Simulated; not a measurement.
## What DFT gives for HfFe6Ge6

```yaml
crystal:
  lattice:
    - [5.06363, 0.00000, 0.00000]
    - [-2.53181, 4.38523, 0.00000]
    - [0.00000, 0.00000, 8.07651]
  atoms:
    - { symbol: Hf, position: [0.00000, 0.00000, 0.00000] }
    - { symbol: Ge, position: [0.33330, 0.66670, 0.50000] }
    - { symbol: Ge, position: [0.66660, 0.33330, 0.50000] }
    - { symbol: Ge, position: [0.33330, 0.66670, 0.00000] }
    - { symbol: Ge, position: [0.66660, 0.33330, 0.00000] }
    - { symbol: Ge, position: [0.00000, 0.00000, 0.34100] }
    - { symbol: Ge, position: [0.00000, 0.00000, 0.65900] }
    - { symbol: Fe, position: [0.50000, 0.00000, 0.24800] }
    - { symbol: Fe, position: [0.50000, 0.50000, 0.24800] }
    - { symbol: Fe, position: [0.00000, 0.50000, 0.24800] }
    - { symbol: Fe, position: [0.00000, 0.50000, 0.75200] }
    - { symbol: Fe, position: [0.50000, 0.50000, 0.75200] }
    - { symbol: Fe, position: [0.50000, 0.00000, 0.75200] }
```

Level: PBE, no spin polarisation; 420 eV; 8×8×4 Γ-centred mesh; fermi-dirac occupations (width 0.1 eV); the program, fixed geometry.

Question: Where is the largest force?

Answer: The largest is on Ge6 (and as large on other atoms): 0.08 eV/Å, components (0.00, 0.00, -0.08). It makes 180° with the line to a nearest neighbour, Ge7 at 2.57 Å, pointing away from it.

Question: Is there a gap?

Answer: It is a metal, with about 25 states/eV a cell as the mean within 0.25 eV of the Fermi level, mostly Fe d (89 %).

Question: What is the formation energy?

Answer: -0.13 eV an atom against the elements' usual phases (free molecules for gases, crystals otherwise, with no correction for O₂ or N₂), so it is bound against them; other compounds may still compete. Relaxing would lower it.

Question: Which element gives electrons and which takes them?

Answer: Bader charges in e: Hf +1.54, Fe -0.04, Ge -0.46 to +0.03. In the mean Hf gives up most and Ge takes most.

Question: Is the cell too large or too small?

Answer: The pressure is -6.4 GPa (compression positive), so with the atoms held at these fractions the cell would first shrink. The principal stresses -11.2, -4.0, -4.0 GPa differ, so its shape would change too.

Origin: a database entry at a rescaled volume. Caveats: no spin polarisation, so a magnetic state may lie lower.

Cost: the run behind this (13 atoms in its input) took 2.7 min on one thread (processor not recorded). The program was a development build.
